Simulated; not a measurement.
**Ti: competing structures**

These are results of DFT PBE, scalar-relativistic, plane waves, PAW, not measurements. Settings: cutoff 420 eV, Γ-centred meshes no coarser than 0.19 Å⁻¹ for metals and 0.3 Å⁻¹ for insulators (2π included), Gaussian smearing.

All energies are static (0 K, no zero-point motion). Larger cells and other orderings weren't all tried, so the list isn't exhaustive. For metals, differences of a few meV/atom aren't resolved. No run is spin-polarised.

```
 #                          started from         space group  atoms  V (Å³/atom)  ΔE (meV/atom)  gap on mesh (eV)
 1                         database cell    P6/mmm (No. 191)      3         17.1              0              0.00
 2                         database cell  P6_3/mmc (No. 194)      2         17.4              5              0.00
 3                    samarium (9R) type      R-3m (No. 166)      3         17.4             30              0.00
 4   sites of a reported F cell, changed      R-3m (No. 166)      4         17.4             41              0.00
 5                             dhcp type  P6_3/mmc (No. 194)      4         17.5             48              0.00
 6                         database cell     Fm-3m (No. 225)      1         17.4             64              0.00
 7   sites of a reported C cell, changed      R-3m (No. 166)      4         17.6             76              0.00
 8  sites of a reported Bi cell, changed    I4/mmm (No. 139)      1         17.3            102              0.00
 9            sites of a reported O cell      R-3m (No. 166)      2         17.8            112              0.00
10                         database cell     Im-3m (No. 229)      1         17.2            115              0.00
11                         a random cell       Fddd (No. 70)      2         17.3            118              0.00
12           sites of a reported Ga cell       Cmcm (No. 63)      2         18.1            153              0.00
13        black phosphorus type, changed       Fmmm (No. 69)      2         17.6            164              0.00
14              beta-tungsten (A15) type     Pm-3n (No. 223)      8         17.4            200              0.00
15           alpha-gallium type, changed    I4/mmm (No. 139)      2         18.7            229              0.00
16                         a random cell    I4_1md (No. 109)      4         17.7            278              0.00
17   sites of a reported S cell, changed       R-3 (No. 148)      6         18.4            350              0.00
18                 simple hexagonal type    P6/mmm (No. 191)      1         17.7            367              0.00
19                         beta-tin type  I4_1/amd (No. 141)      2         17.5            437              0.00
20   sites of a reported K cell, changed    P4/mmm (No. 123)      5         19.4            778              0.00
21                     simple cubic type     Pm-3m (No. 221)      1         18.4            843              0.00
22             alpha-boron type, changed      R-3m (No. 166)     12         20.4            868              0.00
23                graphite type, changed  P6_3/mmc (No. 194)      4         19.6           1000              0.00
24  sites of a reported Si cell, changed     Ia-3d (No. 230)      8         18.7           1347              0.00
```

2 further structures lie higher and aren't listed.

The first two are tied within the noise. The first: Space group P6/mmm (No. 191), hexagonal, a = 4.580 Å, c = 2.831 Å. Ti on Wyckoff site a (1 atom of the primitive cell) is coordinated by 14 Ti at 2.83–3.00 Å; around Ti on Wyckoff site d (2 atoms of the primitive cell) lie 3 Ti at 2.64 Å, 2 Ti at 2.83 Å and 6 Ti at 3.00 Å.

```xyz
3
Lattice="4.5798 0.0000 0.0000 -2.2899 3.9662 0.0000 0.0000 0.0000 2.8314" Properties=species:S:1:pos:R:3 pbc="T T T"
Ti    0.0000    0.0000    0.0000
Ti    0.0000    2.6441    1.4157
Ti    2.2899    1.3221    1.4157
```

The second: Space group P6_3/mmc (No. 194), hexagonal, a = 2.939 Å, c = 4.649 Å. Ti has 12 Ti at 2.88–2.94 Å.

Run times: 51 of the runs behind this (PBE cell relaxation) needed 2.7 s to 12 min of wall time each (median 42 s), on 1 to 8 threads of various AMD EPYC, Arm Neoverse and Intel Xeon processors (where recorded). Some hosts were shared, and the program was a development build.
